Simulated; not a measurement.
InNi3N:

```xyz
5
Lattice="3.8399 0.0000 0.0000 0.0000 3.8399 0.0000 0.0000 0.0000 3.8399" Properties=species:S:1:pos:R:3 pbc="T T T"
In    0.0000    0.0000    0.0000
Ni    0.0000    1.9199    1.9199
Ni    1.9199    0.0000    1.9199
Ni    1.9199    1.9199    0.0000
N     1.9199    1.9199    1.9199
```

The cell comes from a database or a generator and needn't be the stable form of this composition.

```yaml
Program: an electronic-structure code
Task: single point
Functional: PBE
Potentials_or_basis: built-in PAW
Cutoff: "420 eV (not typed: the program's choice for these potentials)"
k_mesh: 7 × 7 × 7
Occupations: fermi-dirac, width 0.05 eV
Spin: collinear spin, ferromagnetic start
Starting_moments: "[0.0, 1.0, 1.0, 1.0, 0.0] μB"
```

On this cell: pressure 5.7 GPa; largest force zero by symmetry; net moment 0.00 μB per cell; band gap on the k mesh none (metal or under the smearing width).

The same run follows on a disturbed copy (atoms moved at random, drawn with an rms of 0.05 Å):

```
In Ni N
1.0
     3.83986    0.00000    0.00000
     0.00000    3.83986    0.00000
     0.00000    0.00000    3.83986
In Ni N
1 3 1
Direct
  0.98618 0.00941 0.99443
  0.01568 0.49505 0.50354
  0.49648 0.99598 0.50629
  0.49569 0.50340 0.99848
  0.50360 0.50404 0.49844
```

Q: What does the disturbed cell give?

A: The energy (extrapolated to zero smearing) moves by +9.0 meV/atom; pressure 6.2 GPa; largest force 0.751 eV/Å; net moment 0.00 μB per cell; band gap on the k mesh none (metal or under the smearing width).

Forces on the atoms (eV/Å):
```
In   0.300 -0.264  0.280
Ni  -0.711  0.161 -0.178
Ni   0.027  0.338 -0.208
Ni   0.039  0.069  0.098
N    0.345 -0.303  0.009
```

Stress tensor (GPa, compression positive):
```
 6.36 -0.01  0.14
-0.01  6.13 -0.13
 0.14 -0.13  5.97
```

Caveats: the starting moments weren't kept.

Of two timed runs behind this (PBE single point; inputs of 5 atoms), the shorter took 5.9 s of wall time and the longer 1.8 min, on 2 threads of Arm Neoverse V1. Launch command: `dft run input.yaml --threads 2 --pin off --max-ram 5120MiB --backend cpu --events-out ev --progress --plain --runs-dir out`. The hosts were shared, and the program was a development build.
